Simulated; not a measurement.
# InBiO₃ — quadrupolar parameters

The cell is a Materials Project structure (computed, not necessarily an observed phase).

Space group Pna2_1 (No. 33); a = 6.0548, b = 5.7105, c = 8.4185 Å.

```
site  Wyckoff  site symmetry       x       y       z
  In       4a              1  0.5006  0.9995  0.4848
  Bi       4a              1  0.9388  0.9983  0.2070
  O9       4a              1  0.7929  0.8022  0.5651
 O10       4a              1  0.4491  0.1163  0.7424
 O12       4a              1  0.1619  0.1592  0.4711
```

One atom of each set is listed.

The numbers come from a DFT calculation (r2SCAN, plane waves and PAW, scalar-relativistic, 500 eV cutoff, Γ-centred 4×4×3 k-points, Fermi–Dirac smearing 0.02 eV).

Conventions: |V_zz| ≥ |V_yy| ≥ |V_xx|, η = (V_xx − V_yy)/V_zz, C_Q = eQV_zz/h.

¹¹³In: I = 9/2, Q = 761.0 mb; ²⁰⁹Bi: I = 9/2, Q = -516.0 mb; O-17: I = 5/2, Q = -25.58 mb. Quadrupole moments are those of Pyykkö's year-2017 table.

```
site  atoms                                                    first shell  V_zz (10²¹ V/m²)     η  C_Q (MHz)
  In      4                                             6 O at 2.17–2.29 Å              2.79  0.43       51.3
  Bi      4                                             6 O at 2.26–2.76 Å             -20.5  0.85        256
  O9      4  2 In at 2.20–2.24 Å, 2 Bi at 2.32–2.53 Å; also 1 Bi at 3.34 Å             -3.81  0.65       2.36
 O10      4                       2 In at 2.17–2.29 Å, 2 Bi at 2.30–2.46 Å             -4.04  0.76       2.50
 O12      4       2 In at 2.18–2.25 Å, 1 Bi at 2.26 Å; also 1 Bi at 2.76 Å             -6.24  0.17       3.86
```

At O12 V_zz stands upright on the plane through its three neighbours (within 10°).

At this cell the r2SCAN pressure is -5 GPa, so with r2SCAN the cell would shrink if it were relaxed. The entry's cell may itself be off. The largest force is 0.4 eV/Å, so the atoms aren't at the calculated equilibrium and relaxing them would move these values. Spin–orbit coupling is left out, which by the program's warning shifts gradients at and beside Bi by some per cent, and by up to a factor of two.

Cost: the run behind this (20 atoms in its input) took 79 s (wall time) on one thread of Intel Xeon Platinum 8559C (Emerald Rapids). Command: `dft run input.yaml --threads 1 --pin off --max-ram 2560MiB --backend cpu --events-out ev --progress --plain --runs-dir out`. The host was shared, so the time is rough. The program was a development build.
